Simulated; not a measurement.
# ZrB (Fm-3m): further runs

Runs on ZrB. Level: PBEsol. Tasks: relaxation of cell and atoms, single point.

Program: an electronic-structure code. These are calculated values, not measurements. Logs are shortened: lines on timing, memory, paths and dates and some standing lists are left out, and cuts for length are marked.

### 1 The structure

It takes space group Fm-3m (No. 225, cubic). Conventional cell: a = 4.650 Å, b = 4.650 Å, c = 4.650 Å, α = 90.00°, β = 90.00°, γ = 90.00°. Zr (site symmetry m-3m) is surrounded by 6 B at 2.33 Å. B (site symmetry m-3m) has 6 Zr at 2.33 Å as nearest neighbours.

### 2 Relaxation of cell and atoms, PBEsol, target pressure 30 GPa, at which the enthalpy is minimised

Input file input.yaml:

```yaml
crystal:
  lattice:
    - [0.0, 2.325, 2.325]
    - [2.325, 0.0, 2.325]
    - [2.325, 2.325, 0.0]
  atoms:
    - { symbol: Zr, position: [0.0, 0.0, 0.0] }
    - { symbol: B, position: [0.5, 0.5, 0.5] }
kpoints:
  mp_grid: { grid: [10, 10, 10] }
scf:
  occupations: { method: fermi_dirac, width: 0.05 }
hamiltonian:
  xc: pbesol
  pseudopotentials: { kind: all_electron, lapw: { basis_error: 0.001 } }
output:
  forces: true
  stress: true
relax:
  f_tol: 0.01
  max_steps: 60
  cell: { p_target: 30 }
```

Potentials or basis: all-electron LAPW, scalar-relativistic.

Launch:

```bash
dft run input.yaml --threads 1 --pin off --max-ram 3072MiB --backend cpu --events-out ev --progress --plain --runs-dir out
```

The log of the run:

```text
Warning: RAYON_NUM_THREADS=1 ignored (pool sized by the plan → 1); use --threads N
The last accepted step is kept in <dir> (removed where the run ends without a failure and the disk answers)
LAPW: plane waves up to 8.229 Å⁻¹, error target 1.0e-3 eV per atom; small_component_spin mean_spin; B in spheres of 0.950 Å, 5 of its electrons in bands, Dirac shells []; Zr in spheres of 1.305 Å, 30 of its electrons in bands, Dirac shells [] (how accurate: hamiltonian.pseudopotentials.lapw.basis_error, Limitations)
Engine: dft, aarch64-unknown-linux-gnu
Pseudopotentials: kind: all_electron
Pseudopotential: Zr, LAPW, valence charge 30, lapw/all_electron/scalar/gaussian/Zr, Koelling and Harmon's equation, gaussian nucleus
Pseudopotential: B, LAPW, valence charge 5, lapw/all_electron/scalar/gaussian/B, Koelling and Harmon's equation, gaussian nucleus
Functional definition: PBEsol
  exchange = pbesol_x
  correlation = pbesol_c
Crystal: 2 atoms, lattice volume = 25.136 Å³
Basis set: ecut = 258.01155942889505 eV, 259 PW (Γ), exchange–correlation at level 2
Bands: 22, of which v1, the nominal top of the filled ones, is band 18 counted from 1 (17 counted from 0)
Symmetry: 48 space group operations
Space group: Fm-3m (ITA 225), of the structure as read, at distance tolerance 2.9e-5 Å
k-points: 47 of 1000
Non-local potential: Zr, projectors of the file, none
Non-local potential: B, projectors of the file, none
Initial density: superposition of atomic densities (chi_scale 0.1, normalization cell, long waves kept (reshape's long-wave potential 0.00 eV rms))
Initial wavefunctions: plane waves of lowest kinetic energy (no species holds an atomic orbital)
Functional: x = pbesol(κ = 0.804, μ = 0.12345679012345678), c = pbesol(β = 0.046)
iter 1 solved again at ethr=5.45e-3 eV; its pass at ethr=1.00e-1 eV (dr2=1.91e0 eV) is discarded
SCF iter   1: F=—  HF=-98546.115770 eV  |F-HF|=—  |Δ(HF+E_count)|=         —  Δρ=7.25e-2  dr2=1.91e0  ethr=5.45e-3  ⟨swp⟩=2.0  Hψ=6712  notcnv=0
preconditioner: auto → Kerker (q_TF=auto, 2.883 Å⁻¹)  [metal: Δε(μ)=0.145 eV  Ē_g=18.190 eV  σ=0.050 eV  W_gap=0.47  n_scr=14 (ndim 8)  ℏωp=26.7 eV  f_vac=0.000  D(μ)=1.18/eV (n_scr^D=14)]
SCF iter   2: F=—  HF=-98545.453593 eV  |F-HF|=—  |Δ(HF+E_count)|=   6.62e-1  Δρ=2.84e-2  dr2=3.00e-1  ethr=5.45e-3  ⟨swp⟩=2.7  Hψ=2816  notcnv=0
SCF iter   3: F=—  HF=-98545.394728 eV  |F-HF|=—  |Δ(HF+E_count)|=   5.89e-2  Δρ=1.36e-2  dr2=6.89e-2  ethr=8.57e-4  ⟨swp⟩=2.0  Hψ=3189  notcnv=0
iter 4 solved again at ethr=1.77e-6 eV; its pass at ethr=1.97e-4 eV (dr2=6.21e-4 eV) is discarded
SCF iter   4: F=—  HF=-98545.387363 eV  |F-HF|=—  |Δ(HF+E_count)|=         —  Δρ=1.82e-3  dr2=6.23e-4  ethr=1.77e-6  ⟨swp⟩=2.1  Hψ=5285  notcnv=0
the basis was enlarged: its passes take 103.0 KiB over the memory plan, 1 of 1 planned eigensolver slots
SCF iter   5: F=—  HF=-98545.386380 eV  |F-HF|=—  |Δ(HF+E_count)|=   9.82e-4  Δρ=1.04e-3  dr2=2.77e-4  ethr=1.77e-6  ⟨swp⟩=2.0  Hψ=2982  notcnv=0
SCF iter   6: F=—  HF=-98545.386360 eV  |F-HF|=—  |Δ(HF+E_count)|=   1.98e-5  Δρ=3.61e-4  dr2=4.52e-5  ethr=7.90e-7  ⟨swp⟩=2.0  Hψ=2982  notcnv=0
SCF iter   7: F=—  HF=-98545.386354 eV  |F-HF|=—  |Δ(HF+E_count)|=   5.98e-6  Δρ=4.72e-5  dr2=4.45e-7  ethr=1.29e-7  ⟨swp⟩=2.0  Hψ=2982  notcnv=0
SCF iter   8: F=-98545.386354 eV  HF=-98545.386354 eV  |F-HF|=7.23e-8  |Δ(HF+E_count)|=   8.60e-8  Δρ=1.86e-5  dr2=9.85e-8  ethr=1.27e-9  ⟨swp⟩=2.0  Hψ=2982  notcnv=0
SCF 1 converged in 8 iterations: F = -98545.386354 eV  dr2 = 9.85e-8
relax step   1: F+E_penalty+E_count = -98545.38635417 eV  Δ(F+E_penalty+E_count) = +0.000e0 eV  max|allowed force component| = 1.726e-30 eV/Å  Δτ_max = 0.0000 Å  P = +29.214 GPa  Ω = 25.136 Å³  (8 SCF iters, accepted)
Crystal: 2 atoms, lattice volume = 24.990 Å³
Basis set: ecut = 259.01701702623694 eV, 259 PW (Γ), exchange–correlation at level 2
Initial density: handed on by an earlier stage of this run
Initial wavefunctions: those handed on with the density
iter 1 solved again at ethr=8.24e-9 eV; its pass at ethr=1.00e-1 eV (dr2=2.88e-6 eV) is discarded
SCF iter   1: F=—  HF=-98545.358963 eV  |F-HF|=—  |Δ(HF+E_count)|=         —  Δρ=1.48e-4  dr2=4.32e-6  ethr=8.24e-9  ⟨swp⟩=5.1  Hψ=5657  notcnv=0
preconditioner: auto → Kerker (q_TF=auto, 2.886 Å⁻¹)  [metal: Δε(μ)=0.093 eV  Ē_g=18.336 eV  σ=0.050 eV  W_gap=0.43  n_scr=14 (ndim 8)  ℏωp=26.8 eV  f_vac=0.000  D(μ)=0.97/eV (n_scr^D=8)]
SCF iter   2: F=—  HF=-98545.358960 eV  |F-HF|=—  |Δ(HF+E_count)|=   2.90e-6  Δρ=9.23e-5  dr2=1.96e-6  ethr=8.24e-9  ⟨swp⟩=2.0  Hψ=2982  notcnv=0
iter 3 solved again at ethr=4.19e-10 eV; its pass at ethr=5.61e-9 eV (dr2=1.47e-7 eV) is discarded
SCF iter   3: F=—  HF=-98545.358959 eV  |F-HF|=—  |Δ(HF+E_count)|=   6.80e-7  Δρ=2.56e-5  dr2=1.47e-7  ethr=4.19e-10  ⟨swp⟩=2.0  Hψ=5153  notcnv=0
SCF iter   4: F=-98545.358959 eV  HF=-98545.358959 eV  |F-HF|=6.18e-9  |Δ(HF+E_count)|=   3.13e-8  Δρ=1.44e-5  dr2=5.22e-8  ethr=4.19e-10  ⟨swp⟩=2.0  Hψ=2982  notcnv=0
SCF 2 converged in 4 iterations: F = -98545.358959 eV  dr2 = 5.22e-8
relax step   2: F+E_penalty+E_count = -98545.35895943 eV  Δ(F+E_penalty+E_count) = +2.739e-2 eV  max|allowed force component| = 1.430e-30 eV/Å  Δτ_max = 0.0000 Å  P = +30.829 GPa  Ω = 24.990 Å³  (4 SCF iters, rejected (line search))
Crystal: 2 atoms, lattice volume = 25.065 Å³
Basis set: ecut = 258.5011958749098 eV, 259 PW (Γ), exchange–correlation at level 2
iter 1 solved again at ethr=2.41e-9 eV; its pass at ethr=1.00e-1 eV (dr2=8.42e-7 eV) is discarded
SCF iter   1: F=—  HF=-98545.373165 eV  |F-HF|=—  |Δ(HF+E_count)|=         —  Δρ=6.89e-5  dr2=9.99e-7  ethr=2.41e-9  ⟨swp⟩=5.1  Hψ=5642  notcnv=0
preconditioner: auto → Kerker (q_TF=auto, 2.884 Å⁻¹)  [metal: Δε(μ)=0.092 eV  Ē_g=18.323 eV  σ=0.050 eV  W_gap=0.42  n_scr=14 (ndim 8)  ℏωp=26.7 eV  f_vac=0.000  D(μ)=0.97/eV (n_scr^D=8)]
SCF iter   2: F=—  HF=-98545.373165 eV  |F-HF|=—  |Δ(HF+E_count)|=   7.41e-7  Δρ=4.19e-5  dr2=4.24e-7  ethr=2.41e-9  ⟨swp⟩=2.0  Hψ=2982  notcnv=0
iter 3 solved again at ethr=8.26e-11 eV; its pass at ethr=1.21e-9 eV (dr2=2.89e-8 eV) is discarded
SCF iter   3: F=-98545.373165 eV  HF=-98545.373165 eV  |F-HF|=1.29e-8  |Δ(HF+E_count)|=   1.64e-7  Δρ=1.12e-5  dr2=2.88e-8  ethr=8.26e-11  ⟨swp⟩=2.0  Hψ=5165  notcnv=0
SCF 3 converged in 3 iterations: F = -98545.373165 eV  dr2 = 2.88e-8
relax step   3: F+E_penalty+E_count = -98545.37316456 eV  Δ(F+E_penalty+E_count) = +1.319e-2 eV  max|allowed force component| = 9.203e-31 eV/Å  Δτ_max = 0.0000 Å  P = +29.997 GPa  Ω = 25.065 Å³  (3 SCF iters, accepted)
iter 1 solved again at ethr=5.23e-11 eV; its pass at ethr=1.00e-1 eV (dr2=1.83e-8 eV) is discarded
SCF iter   1: F=—  HF=-98545.373165 eV  |F-HF|=—  |Δ(HF+E_count)|=         —  Δρ=9.61e-6  dr2=1.83e-8  ethr=5.23e-11  ⟨swp⟩=3.2  Hψ=5082  notcnv=0
SCF iter   2: F=-98545.373165 eV  HF=-98545.373165 eV  |F-HF|=2.92e-9  |Δ(HF+E_count)|=   8.51e-8  Δρ=6.66e-6  dr2=1.05e-8  ethr=5.23e-11  ⟨swp⟩=2.0  Hψ=2982  notcnv=0
SCF 4 converged in 2 iterations: F = -98545.373165 eV  dr2 = 1.05e-8
relax step   4: F+E_penalty+E_count = -98545.37316455 eV  Δ(F+E_penalty+E_count) = +9.939e-9 eV  max|allowed force component| = 7.560e-31 eV/Å  Δτ_max = 0.0000 Å  P = +29.997 GPa  Ω = 25.065 Å³  stress off target by 2.89e-3 GPa  SCF on the basis re-selected at this cell (its energy is not comparable with the rows above)  (2 SCF iters)
basis re-selected at this cell: Δ(F+E_penalty+E_count) = +9.939e-9 eV, ΔP = +0.000 GPa vs the last step (what re-selecting the basis moved, after the strain that the cell walked since its last selection, with what the two solves' SCF thresholds leave and, on support functions, any second-order correction that the steps lacked; it is no measure of the basis error at this ecutwfc). This SCF's stress stands 2.89e-3 GPa from its target on what of the cell is left free (relax.cell.stress_tol is 5.00e-2 GPa) and its largest allowed force component is 7.56e-31 eV/Å (relax.f_tol is 1.00e-2 eV/Å): within both
SCF converged after 2 iterations
Free energy (F): -98545.373165 eV
Harris-Foulkes:  -98545.373165 eV  (|F-HF|=2.92e-9)
Internal energy: -98545.365109 eV  (E = F + TS)
E sigma→0 (E₀):  -98545.369137 eV
Entropy (-TS):   -0.008055 eV (-4.028 meV/atom)
Fermi energy:    16.218441 eV
--- Per-component energies (eV) ---
  E_band       = -4340.398435
  E_kinetic    = 101767.737591
  E_xc         = -3165.582902
  E_electrostatic = -197147.519798  (all electrons and nuclei)
  E_smearing   = -0.008055  (= −TS)
  E_closure    = 0.000000  (closes the sum)
  E_atoms      = -98529.939280  (free atoms, spherical and without spin; not in F)
  Σ components = -98545.373165   (vs F -98545.373165, Δ=0.00e0)
  Basis errors (estimates in eV, not in F): energy 4.2e-4 per atom: plane waves 3.8e-4 (2.2e-4 summed), levels above the bands 1.3e-36, relativity 5.6e-9, radial functions 3.8e-5, core shells 1.3e-12; eigenvalues (radial functions only) 1.9e-6; not estimated: angular momenta, meshes, grids; target (lapw.basis_error) 1.0e-3; muffin-tin radii B 0.949 Å, Zr 1.304 Å
--- Forces (eV/Å), atoms counted from 1 ---
  atom   1  Zr    -0.00000000     0.00000000    -0.00000000
  atom   2  B      0.00000000    -0.00000000    -0.00000000
  max |Σ_I F_I| component: 4.44e-31 eV/Å
--- Stress (GPa, compression-positive) ---
       29.997113      -0.000000      -0.000000
       -0.000000      29.997113       0.000000
       -0.000000       0.000000      29.997113
  P = ⅓ Tr σ = 29.9971 GPa (299.971 kbar)
--- Relaxed structure (3 steps of the walk, 2 accepted, 1 SCFs on fresh bases) ---
  F+E_penalty+E_count = -98545.37316455 eV   max|allowed force component| = 7.560e-31 eV/Å   (the final SCF, on the basis selected at the relaxed cell)
  cell:  # Å, volume = 25.0648 Å³
    - [-1.2738430082238971e-33, 2.3227970231092168, 2.3227970231092168]
    - [2.3227970231092168, 1.5286116098686778e-34, 2.3227970231092168]
    - [2.3227970231092168, 2.3227970231092168, -2.038148813158237e-34]
  atoms:
    - { symbol: Zr, position: [9.426524999034839e-49, -9.2119374380812e-49, -1.1388468413468107e-48] }
    - { symbol: B, position: [0.5, 0.5, 0.5] }
```

Wall time 15 s (1 thread of Arm Neoverse V2, shared host); peak memory 0.28 GiB.

Results:

* Free energy: -98545.3732 eV
* Relaxed volume: 12.53 Å³/atom
* Relaxed cell: a = 3.285 Å, b = 3.285 Å, c = 3.285 Å, α = 60.00°, β = 60.00°, γ = 60.00°
* Space group after relaxing (to 0.05 Å): Fm-3m (No. 225)
* Energy change on relaxing (the enthalpy is what falls): +6.6 meV/atom
* Ionic steps: 3
* Pressure after relaxing: 30.0 GPa

Step by step:
```tsv
step	energy change (eV)	largest force (eV/Å)	volume (Å³)
1	0.0000	0.0000	25.14
2	0.0132	0.0000	25.06
3	0.0132	0.0000	25.06
```

Final structure:
```yaml
crystal:
  lattice:
    - [0.00000, 2.32280, 2.32280]
    - [2.32280, 0.00000, 2.32280]
    - [2.32280, 2.32280, 0.00000]
  atoms:
    - { symbol: Zr, position: [0.00000, 0.00000, 0.00000] }
    - { symbol: B, position: [0.50000, 0.50000, 0.50000] }
```

### 3 Single point, PBEsol

input.yaml, as its differences from that of step 2:

```diff
@@ -9,5 +9,5 @@
 kpoints:
-  mp_grid: { grid: [10, 10, 10] }
+  mp_grid: { grid: [6, 6, 6] }
 scf:
-  occupations: { method: fermi_dirac, width: 0.05 }
+  occupations: { method: fermi_dirac, width: 0.03 }
 hamiltonian:
@@ -18,5 +18,2 @@
   stress: true
-relax:
-  f_tol: 0.01
-  max_steps: 60
-  cell: { p_target: 30 }
+  eigenvalues: true
```

Potentials or basis: all-electron LAPW, scalar-relativistic.

Launch:

```bash
dft run input.yaml --threads 1 --pin off --max-ram 3072MiB --backend cpu --events-out ev --progress --plain --runs-dir out
```

The log of the run:

```text
Warning: RAYON_NUM_THREADS=1 ignored (pool sized by the plan → 1); use --threads N
LAPW: plane waves up to 8.021 Å⁻¹, error target 1.0e-3 eV per atom; small_component_spin mean_spin; B in spheres of 0.981 Å, 5 of its electrons in bands, Dirac shells []; Zr in spheres of 1.344 Å, 30 of its electrons in bands, Dirac shells [] (how accurate: hamiltonian.pseudopotentials.lapw.basis_error, Limitations)
Engine: dft, aarch64-unknown-linux-gnu
Pseudopotentials: kind: all_electron
Pseudopotential: Zr, LAPW, valence charge 30, lapw/all_electron/scalar/gaussian/Zr, Koelling and Harmon's equation, gaussian nucleus
Pseudopotential: B, LAPW, valence charge 5, lapw/all_electron/scalar/gaussian/B, Koelling and Harmon's equation, gaussian nucleus
Functional definition: PBEsol
  exchange = pbesol_x
  correlation = pbesol_c
Crystal: 2 atoms, lattice volume = 25.136 Å³
Basis set: ecut = 245.14920259864434 eV, 229 PW (Γ), exchange–correlation at level 2
Bands: 22, of which v1, the nominal top of the filled ones, is band 18 counted from 1 (17 counted from 0)
Symmetry: 48 space group operations
Space group: Fm-3m (ITA 225), of the structure as read, at distance tolerance 2.9e-5 Å
k-points: 16 of 216
Non-local potential: Zr, projectors of the file, none
Non-local potential: B, projectors of the file, none
Initial density: superposition of atomic densities (chi_scale 0.1, normalization cell, long waves kept (reshape's long-wave potential 0.00 eV rms))
Initial wavefunctions: plane waves of lowest kinetic energy (no species holds an atomic orbital)
Functional: x = pbesol(κ = 0.804, μ = 0.12345679012345678), c = pbesol(β = 0.046)
[... 18 lines left out ...]
Entropy (-TS):   -0.006425 eV (-3.213 meV/atom)
Fermi energy:    15.994298 eV
--- Per-component energies (eV) ---
  E_band       = -4342.770842
  E_kinetic    = 101767.596421
  E_xc         = -3165.512987
  E_electrostatic = -197147.468766  (all electrons and nuclei)
  E_smearing   = -0.006425  (= −TS)
  E_closure    = 0.000000  (closes the sum)
  E_atoms      = -98529.939280  (free atoms, spherical and without spin; not in F)
  Σ components = -98545.391757   (vs F -98545.391757, Δ=0.00e0)
  Basis errors (estimates in eV, not in F): energy 3.8e-4 per atom: plane waves 3.4e-4 (1.9e-4 summed), levels above the bands 8.3e-61, relativity 7.3e-9, radial functions 3.5e-5, core shells 1.4e-12; eigenvalues (radial functions only) 3.9e-6; not estimated: angular momenta, meshes, grids; target (lapw.basis_error) 1.0e-3; muffin-tin radii B 0.981 Å, Zr 1.344 Å
--- Forces (eV/Å), atoms counted from 1 ---
  atom   1  Zr    -0.00000000     0.00000000    -0.00000000
  atom   2  B      0.00000000    -0.00000000    -0.00000000
  max |Σ_I F_I| component: 1.08e-30 eV/Å
--- Stress (GPa, compression-positive) ---
       29.532176       0.000000       0.000000
        0.000000      29.532176       0.000000
        0.000000       0.000000      29.532176
  P = ⅓ Tr σ = 29.5322 GPa (295.322 kbar)
--- Band table (eV; the first three rows and the last of 16) ---
  k-point 0: bands = ["-379.6111", "-292.7405", "-292.7405", "-292.7405", "-154.2218", "-150.1734", "-150.1734", "-150.1734", "-150.1593", "-150.1593", "-30.4866", "-8.2600", "-8.2600", "-8.2600", "7.8661", "18.0636", "18.0636", "18.0636", "19.8693", "19.8693", "20.0253", "20.0253"]
  k-point 1: bands = ["-379.6111", "-292.7405", "-292.7405", "-292.7405", "-154.2217", "-150.1734", "-150.1734", "-150.1734", "-150.1593", "-150.1593", "-30.4564", "-8.5172", "-8.2841", "-8.2841", "8.5983", "16.4284", "16.9852", "16.9852", "19.0083", "19.0083", "20.6985", "23.4382"]
  k-point 2: bands = ["-379.6111", "-292.7405", "-292.7405", "-292.7405", "-154.2217", "-150.1734", "-150.1734", "-150.1734", "-150.1593", "-150.1593", "-30.3953", "-8.9995", "-8.3317", "-8.3317", "10.3327", "14.2501", "15.3368", "15.3368", "20.6636", "20.6636", "21.6700", "27.2587"]
  k-point 15: bands = ["-379.6111", "-292.7405", "-292.7405", "-292.7405", "-154.2217", "-150.1734", "-150.1734", "-150.1734", "-150.1593", "-150.1593", "-30.3232", "-9.0013", "-8.7342", "-8.6052", "10.4083", "15.0290", "15.4874", "15.9420", "20.1174", "22.4574", "23.1150", "24.0110"]
```

Run time: 2.6 s. Hardware: 1 thread of Arm Neoverse V2, shared host; peak memory 0.22 GiB.

Results:

| Quantity | Value |
| --- | --- |
| Free energy | -98545.3918 eV |
| Pressure | 29.5 GPa |
| Band gap on the k mesh | none (metal or under the smearing width) |

Levels at points of the mesh, in eV from the Fermi level:
```
             k point  band 16  band 17  band 18  band 19  band 20  band 21
  (0.00, 0.00, 0.00)     2.07     2.07     2.07     3.87     3.87     4.03
 (0.00, 0.00, -0.50)    -3.36    -1.23    -1.23     5.94     5.94     7.55
(0.00, -0.50, -0.50)    -0.98    -0.10     2.75     2.75     5.67     7.11
```

Caveat: the k mesh is coarse (spacing up to 0.39 Å⁻¹), so the values aren't converged; the k mesh is thin for a metal, which can move the energy by tens of meV per atom; the pressure on the cell as given is tens of GPa.
